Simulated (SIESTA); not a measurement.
The system is SiO2.

```
Si O
1.0
     4.91656    0.00000    0.00000
    -2.45828    4.25786    0.00000
     0.00000    0.00000    5.43163
Si O
3 6
Direct
  0.46880 0.00000 0.66667
  0.53120 0.53120 0.00000
  0.00000 0.46880 0.33333
  0.73144 0.14454 0.45218
  0.85546 0.58690 0.11885
  0.41310 0.26856 0.78551
  0.26856 0.41310 0.21449
  0.58690 0.85546 0.88115
  0.14454 0.73144 0.54782
```

The cell comes from a database or a generator and needn't be the stable form of this composition.

Base run:

| Quantity | Value |
| --- | --- |
| Program | SIESTA 5.4.2 |
| Functional | PBE |
| Potentials or basis | PseudoDojo 0.4 standard (PBE files) |
| Basis | SZ (energy shift 0.003 Ry) |
| Grid cutoff | 800 Ry |
| Energy shift | 0.003 Ry |
| k mesh | 6 × 6 × 5 |
| Occupations | fermi-dirac, width 0.05 eV |
| Spin | no spin polarisation |

Its results: band gap on the k mesh 5.59 eV, indirect (least direct gap 5.94 eV); pressure 31.0 GPa; largest force 1.430 eV/Å.

Task: After a change of settings the same cell gave: band gap on the k mesh 6.03 eV, indirect (least direct gap 6.34 eV); pressure 7.7 GPa; largest force 0.655 eV/Å. Which change was it?
A. basis from SZ (energy shift 0.003 Ry) to SZP (energy shift 0.003 Ry)
B. basis from SZ (energy shift 0.003 Ry) to DZ (energy shift 0.003 Ry)
C. basis from SZ (energy shift 0.003 Ry) to DZP (energy shift 0.003 Ry)

Result: C.

Caveats: an odd mesh through Γ misses points on the zone boundary, where band edges often lie; the basis of atomic orbitals isn't converged, which shifts pressures, moduli and gaps; the basis has no polarisation orbitals (some runs); the pressure on the cell as given is tens of GPa (some runs); forces of over 1 eV/Å show positions far from the minimum, so gaps and moduli don't describe the material at rest (some runs).

Time and hardware: 7 timed runs behind this (PBE single point; inputs of 9 atoms) took 37 s to 4.9 min of wall time each (median 2.2 min), on one thread of Intel Xeon Platinum 8375C (Ice Lake). Launch command of the longest: `siesta < SiO2.fdf > SiO2.out 2>&1`. The hosts were shared with other jobs, which can slow a run.
